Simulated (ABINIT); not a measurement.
# ZrPbO3 (Pm-3m) in ABINIT: equation of state

Aim: energy against volume of ZrPbO3 in PBE, for its equilibrium volume and stiffness.

Program: ABINIT 10.8.3 (patched build). These are calculated values, not measurements. Logs are shortened: lines on timing, memory, paths and dates and some standing lists are left out, and cuts for length are marked. The log counts tension as positive stress, the text compression.

### Step 1. The structure

It takes space group Pm-3m (No. 221, cubic). Conventional cell: a = 4.209 Å, b = 4.209 Å, c = 4.209 Å, α = 90.00°, β = 90.00°, γ = 90.00°. Around Pb (site symmetry m-3m) lie 12 O at 2.98 Å. Zr (site symmetry m-3m) has 6 O at 2.10 Å as nearest neighbours. Around O (site symmetry 4/mmm) lie 2 Zr at 2.10 Å.

The cell is a database's computed one.

### Step 2. Equation of state, PBE

run.abi

```
# Datasets: one volume each
ndtset 7
getwfk -1
scalecart1 3*0.9795861087
scalecart2 3*0.9864848297
scalecart3 3*0.9932883884
scalecart4 3*1.0000000000
scalecart5 3*1.0066227096
scalecart6 3*1.0131594038
scalecart7 3*1.0196128224

# Pseudopotentials
pp_dirpath "./"
pseudos "Pb.GGA_PBE-JTH.xml, Zr.GGA_PBE-JTH.xml, O.GGA_PBE-JTH.xml"

# Structure
acell 7.9537306469 7.9537306469 7.9537306469
rprim
     1.0000000000     0.0000000000     0.0000000000
     0.0000000000     1.0000000000     0.0000000000
     0.0000000000     0.0000000000     1.0000000000
ntypat 3
znucl 82 40 8
natom 5
typat 1 2 3 3 3
xred
     0.5000000000     0.5000000000     0.5000000000
     0.0000000000     0.0000000000     0.0000000000
     0.0000000000     0.5000000000     0.0000000000
     0.0000000000     0.0000000000     0.5000000000
     0.5000000000     0.0000000000     0.0000000000

# Plane-wave basis
ecut 23.0
pawecutdg 45.0
pawxcdev 0

# k points
kptopt 1
ngkpt 6 6 6
nshiftk 1
shiftk 0.0 0.0 0.0

# Exchange and correlation
ixc 11

# Bands and occupations
nband 27
occopt 3
tsmear 0.05 eV

# SCF cycle
nstep 100
tolvrs 1.0e-9

# Output
iomode 3
prtwf 1
prtden 0
prteig 0
prtebands 0
enunit 2
```

Potentials or basis: JTH PAW PBE v2.0.

The run is started by

```
> abinit run.abi > log 2>&1
```

run.abo:

```text
.Version 10.8.3 of ABINIT
 DATASET    1 : space group Pm -3 m (#221); Bravais cP (primitive cubic)
================================================================================
 Values of the parameters that define the memory need for DATASET  1.
     intxc =       0    ionmov =       0      iscf =      17    lmnmax =      18
     lnmax =       6     mgfft =      36  mpssoang =       3    mqgrid =    3001
     natom =       5  nloc_mem =       2    nspden =       1   nspinor =       1
    nsppol =       1      nsym =      48    n1xccc =       1    ntypat =       3
    occopt =       3   xclevel =       2
       mpw =        2508          nfft =       46656          nkpt =          20
 PAW method is used; the additional fine FFT grid is defined by:
   mgfftf=        48    nfftf =    110592
================================================================================
================================================================================
[... 71 lines left out ...]
 DATASET    7 : space group Pm -3 m (#221); Bravais cP (primitive cubic)
================================================================================
 Values of the parameters that define the memory need for DATASET  7.
     intxc =       0    ionmov =       0      iscf =      17    lmnmax =      18
     lnmax =       6     mgfft =      36  mpssoang =       3    mqgrid =    3001
     natom =       5  nloc_mem =       2    nspden =       1   nspinor =       1
    nsppol =       1      nsym =      48    n1xccc =       1    ntypat =       3
    occopt =       3   xclevel =       2
       mpw =        2830          nfft =       46656          nkpt =          20
 PAW method is used; the additional fine FFT grid is defined by:
   mgfftf=        50    nfftf =    125000
================================================================================
================================================================================

--------------------------------------------------------------------------------
------------- Echo of variables that govern the present computation ------------
--------------------------------------------------------------------------------
 -outvars: echo values of preprocessed input variables --------
            acell      7.9537306469E+00  7.9537306469E+00  7.9537306469E+00 Bohr
              amu      2.07200000E+02  9.12240000E+01  1.59994000E+01
             ecut      2.30000000E+01 Hartree
           enunit           2
           getwfk          -1
              ixc          11
           jdtset        1    2    3    4    5    6    7
         kptrlatt        6    0    0      0    6    0      0    0    6
          kptrlen1     4.67481843E+01
          kptrlen2     4.70774077E+01
          kptrlen3     4.74020898E+01
          kptrlen4     4.77223839E+01
          kptrlen5     4.80384354E+01
          kptrlen6     4.83503820E+01
          kptrlen7     4.86583545E+01
            natom           5
            nband          27
           ndtset           7
            ngfft          36      36      36
          ngfftdg1         48      48      48
          ngfftdg2         48      48      48
          ngfftdg3         48      48      48
          ngfftdg4         50      50      50
          ngfftdg5         50      50      50
          ngfftdg6         50      50      50
          ngfftdg7         50      50      50
             nkpt          20
            nstep         100
             nsym          48
           ntypat           3
           occopt           3
        pawecutdg      4.50000000E+01 Hartree
         pawxcdev           0
           prtden           0
        prtebands           0
           prteig           0
            rprim1     9.7958610870E-01  0.0000000000E+00  0.0000000000E+00
                       0.0000000000E+00  9.7958610870E-01  0.0000000000E+00
                       0.0000000000E+00  0.0000000000E+00  9.7958610870E-01
            rprim2     9.8648482970E-01  0.0000000000E+00  0.0000000000E+00
                       0.0000000000E+00  9.8648482970E-01  0.0000000000E+00
                       0.0000000000E+00  0.0000000000E+00  9.8648482970E-01
            rprim3     9.9328838840E-01  0.0000000000E+00  0.0000000000E+00
                       0.0000000000E+00  9.9328838840E-01  0.0000000000E+00
                       0.0000000000E+00  0.0000000000E+00  9.9328838840E-01
            rprim4     1.0000000000E+00  0.0000000000E+00  0.0000000000E+00
                       0.0000000000E+00  1.0000000000E+00  0.0000000000E+00
                       0.0000000000E+00  0.0000000000E+00  1.0000000000E+00
            rprim5     1.0066227096E+00  0.0000000000E+00  0.0000000000E+00
                       0.0000000000E+00  1.0066227096E+00  0.0000000000E+00
                       0.0000000000E+00  0.0000000000E+00  1.0066227096E+00
            rprim6     1.0131594038E+00  0.0000000000E+00  0.0000000000E+00
                       0.0000000000E+00  1.0131594038E+00  0.0000000000E+00
                       0.0000000000E+00  0.0000000000E+00  1.0131594038E+00
            rprim7     1.0196128224E+00  0.0000000000E+00  0.0000000000E+00
                       0.0000000000E+00  1.0196128224E+00  0.0000000000E+00
                       0.0000000000E+00  0.0000000000E+00  1.0196128224E+00
          spgroup         221
           tolvrs      1.00000000E-09
           tsmear      1.83746611E-03 Hartree
            typat      1  2  3  3  3
           useylm           1
           xangst1     2.0615061482E+00  2.0615061482E+00  2.0615061482E+00
                       0.0000000000E+00  0.0000000000E+00  0.0000000000E+00
                       0.0000000000E+00  2.0615061482E+00  0.0000000000E+00
                       0.0000000000E+00  0.0000000000E+00  2.0615061482E+00
                       2.0615061482E+00  0.0000000000E+00  0.0000000000E+00
           xangst2     2.0760242755E+00  2.0760242755E+00  2.0760242755E+00
                       0.0000000000E+00  0.0000000000E+00  0.0000000000E+00
                       0.0000000000E+00  2.0760242755E+00  0.0000000000E+00
                       0.0000000000E+00  0.0000000000E+00  2.0760242755E+00
                       2.0760242755E+00  0.0000000000E+00  0.0000000000E+00
           xangst3     2.0903421368E+00  2.0903421368E+00  2.0903421368E+00
                       0.0000000000E+00  0.0000000000E+00  0.0000000000E+00
                       0.0000000000E+00  2.0903421368E+00  0.0000000000E+00
                       0.0000000000E+00  0.0000000000E+00  2.0903421368E+00
                       2.0903421368E+00  0.0000000000E+00  0.0000000000E+00
           xangst4     2.1044664986E+00  2.1044664986E+00  2.1044664986E+00
                       0.0000000000E+00  0.0000000000E+00  0.0000000000E+00
[... 38 lines left out ...]
            xcart5     4.0032029476E+00  4.0032029476E+00  4.0032029476E+00
                       0.0000000000E+00  0.0000000000E+00  0.0000000000E+00
                       0.0000000000E+00  4.0032029476E+00  0.0000000000E+00
                       0.0000000000E+00  0.0000000000E+00  4.0032029476E+00
                       4.0032029476E+00  0.0000000000E+00  0.0000000000E+00
            xcart6     4.0291985001E+00  4.0291985001E+00  4.0291985001E+00
                       0.0000000000E+00  0.0000000000E+00  0.0000000000E+00
                       0.0000000000E+00  4.0291985001E+00  0.0000000000E+00
                       0.0000000000E+00  0.0000000000E+00  4.0291985001E+00
                       4.0291985001E+00  0.0000000000E+00  0.0000000000E+00
            xcart7     4.0548628767E+00  4.0548628767E+00  4.0548628767E+00
                       0.0000000000E+00  0.0000000000E+00  0.0000000000E+00
                       0.0000000000E+00  4.0548628767E+00  0.0000000000E+00
                       0.0000000000E+00  0.0000000000E+00  4.0548628767E+00
                       4.0548628767E+00  0.0000000000E+00  0.0000000000E+00
             xred      5.0000000000E-01  5.0000000000E-01  5.0000000000E-01
                       0.0000000000E+00  0.0000000000E+00  0.0000000000E+00
                       0.0000000000E+00  5.0000000000E-01  0.0000000000E+00
                       0.0000000000E+00  0.0000000000E+00  5.0000000000E-01
                       5.0000000000E-01  0.0000000000E+00  0.0000000000E+00
            znucl       82.00000   40.00000    8.00000

================================================================================

 chkinp: Checking input parameters for consistency, jdtset=   1.

 chkinp: Checking input parameters for consistency, jdtset=   2.
[... 40 lines left out ...]
 getcut: wavevector=  0.0000  0.0000  0.0000  ngfft=  48  48  48
         ecut(hartree)=     45.000   => boxcut(ratio)=   2.04012

--- Pseudopotential description ------------------------------------------------
- pspini: atom type   1  psp file is ./Pb.GGA_PBE-JTH.xml
 Pseudopotential format is: paw10
 basis_size (lnmax)=  6 (lmn_size= 18), orbitals=   0   0   1   1   2   2
 Spheres core radius: rc_sph= 2.40264019
 Shapefunction is BESSEL type: shapef(r,l)=aa(1,l)*jl(q(1,l)*r)+aa(2,l)*jl(q(2,l)*r)
 Radius for shape functions =  2.00872932
 Compensation charge density is not taken into account in XC energy/potential

- pspini: atom type   2  psp file is ./Zr.GGA_PBE-JTH.xml
 Pseudopotential format is: paw10
 basis_size (lnmax)=  6 (lmn_size= 18), orbitals=   0   0   1   1   2   2
 Spheres core radius: rc_sph= 2.22030268
 Shapefunction is BESSEL type: shapef(r,l)=aa(1,l)*jl(q(1,l)*r)+aa(2,l)*jl(q(2,l)*r)
 Radius for shape functions =  2.22030268
 Compensation charge density is not taken into account in XC energy/potential

- pspini: atom type   3  psp file is ./O.GGA_PBE-JTH.xml
 Pseudopotential format is: paw10
 basis_size (lnmax)=  4 (lmn_size=  8), orbitals=   0   0   1   1
 Spheres core radius: rc_sph= 1.41465230
 Shapefunction is SIN type: shapef(r)=[sin(pi*r/rshp)/(pi*r/rshp)]**2
 Radius for shape functions =  1.20231231
 Compensation charge density is not taken into account in XC energy/potential

   2.32848422E+03                                ecore*ucvol(ha*bohr**3)
--------------------------------------------------------------------------------

================================================================================

--- !BeginCycle
iteration_state: {dtset: 1, }
solver: {iscf: 17, nstep: 100, nline: 4, wfoptalg: 10, }
tolerances: {tolvrs: 1.00E-09, }
...
[... 1524 lines left out ...]
-Cartesian components of stress tensor (GPa)         [Pressure= -1.0146E+01 GPa]
- sigma(1 1)=  1.01461703E+01  sigma(3 2)=  0.00000000E+00
- sigma(2 2)=  1.01461703E+01  sigma(3 1)=  0.00000000E+00
- sigma(3 3)=  1.01461703E+01  sigma(2 1)=  0.00000000E+00

== END DATASET(S) ==============================================================
================================================================================

 -outvars: echo values of variables after computation  --------
            acell      7.9537306469E+00  7.9537306469E+00  7.9537306469E+00 Bohr
           etotal1    -1.5737518183E+02
           etotal2    -1.5737715571E+02
           etotal3    -1.5737790011E+02
           etotal4    -1.5737749559E+02
           etotal5    -1.5737613615E+02
           etotal6    -1.5737390278E+02
           etotal7    -1.5737087933E+02
            fcart1    -0.0000000000E+00 -0.0000000000E+00 -0.0000000000E+00
                      -0.0000000000E+00 -0.0000000000E+00 -0.0000000000E+00
                      -0.0000000000E+00 -0.0000000000E+00 -0.0000000000E+00
                      -0.0000000000E+00 -0.0000000000E+00 -0.0000000000E+00
                      -0.0000000000E+00 -0.0000000000E+00 -0.0000000000E+00
            fcart2    -0.0000000000E+00 -0.0000000000E+00 -0.0000000000E+00
                      -0.0000000000E+00 -0.0000000000E+00 -0.0000000000E+00
                      -0.0000000000E+00 -0.0000000000E+00 -0.0000000000E+00
                      -0.0000000000E+00 -0.0000000000E+00 -0.0000000000E+00
                      -0.0000000000E+00 -0.0000000000E+00 -0.0000000000E+00
[... 80 lines left out ...]
           xangst5     2.1184037691E+00  2.1184037691E+00  2.1184037691E+00
                       0.0000000000E+00  0.0000000000E+00  0.0000000000E+00
                       0.0000000000E+00  2.1184037691E+00  0.0000000000E+00
                       0.0000000000E+00  0.0000000000E+00  2.1184037691E+00
                       2.1184037691E+00  0.0000000000E+00  0.0000000000E+00
           xangst6     2.1321600230E+00  2.1321600230E+00  2.1321600230E+00
                       0.0000000000E+00  0.0000000000E+00  0.0000000000E+00
                       0.0000000000E+00  2.1321600230E+00  0.0000000000E+00
                       0.0000000000E+00  0.0000000000E+00  2.1321600230E+00
                       2.1321600230E+00  0.0000000000E+00  0.0000000000E+00
           xangst7     2.1457410263E+00  2.1457410263E+00  2.1457410263E+00
                       0.0000000000E+00  0.0000000000E+00  0.0000000000E+00
                       0.0000000000E+00  2.1457410263E+00  0.0000000000E+00
                       0.0000000000E+00  0.0000000000E+00  2.1457410263E+00
                       2.1457410263E+00  0.0000000000E+00  0.0000000000E+00
             xred      5.0000000000E-01  5.0000000000E-01  5.0000000000E-01
                       0.0000000000E+00  0.0000000000E+00  0.0000000000E+00
                       0.0000000000E+00  5.0000000000E-01  0.0000000000E+00
                       0.0000000000E+00  0.0000000000E+00  5.0000000000E-01
                       5.0000000000E-01  0.0000000000E+00  0.0000000000E+00
 Calculation completed.
```

Run time: 8.3 min. Hardware: 1 thread of AMD EPYC 7R43 (Zen 3), shared host; peak memory 0.19 GiB.

What came out:

```yaml
Equilibrium_volume: 14.65 Å³/atom
Bulk_modulus: 157 GPa
Pressure_derivative_of_the_bulk_modulus: 4.9
```

Energy against volume, from the lowest point:
```csv
volume (Å³/atom),energy (meV/atom)
14.018,14.79
14.316,4.05
14.614,0.00
14.912,2.20
15.211,9.60
15.509,21.75
15.807,38.21
```

Caveat: pressures at fixed basis lie under the slope of the energies.
